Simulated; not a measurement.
The system is NbSiAs.

```
CELL_PARAMETERS angstrom
3.49080 0.00000 0.00000
0.00000 3.49080 0.00000
0.00000 0.00000 7.89920
ATOMIC_POSITIONS crystal
Nb 0.00000 0.50000 0.74420
Nb 0.50000 0.00000 0.25580
As 0.00000 0.50000 0.38830
As 0.50000 0.00000 0.61170
Si 0.50000 0.50000 0.00000
Si 0.00000 0.00000 0.00000
```

Base run:

| Quantity | Value |
| --- | --- |
| Program | unnamed code |
| Functional | PBEsol |
| Potentials or basis | built-in PAW |
| Cutoff | 420 eV |
| Density cutoff | 1680 eV |
| k mesh | 8 × 8 × 4 |
| Occupations | fermi-dirac, width 0.05 eV |
| Spin | no spin polarisation |

Its results: band gap on the k mesh none (metal or under the smearing width); pressure -2.0 GPa; largest force 0.268 eV/Å.

Q: The run is repeated on the same cell with these changes: functional from PBEsol to LDA. What comes out?

A: Band gap on the k mesh none (metal or under the smearing width); pressure -4.9 GPa; largest force 0.259 eV/Å.

LDA binds more tightly than PBEsol, so the same cell stands under less pressure.

Caveats: the PAW data sets come from PBE, with cores solved anew for the run's functional, which leaves a small shift of forces and pressure; the density of states is complete only up to the lowest level of the last band computed.

Not every run made on this cell is shown here.

Time and hardware: two timed runs behind this (inputs of 6 atoms) took 18 s of wall time each, on 2 threads of Arm Neoverse V1. Launch command: `dft run input.yaml --threads 2 --pin off --max-ram 5632MiB --backend cpu --events-out ev --progress --plain --runs-dir out`. The hosts were shared, so the times are rough. The program was a development build.
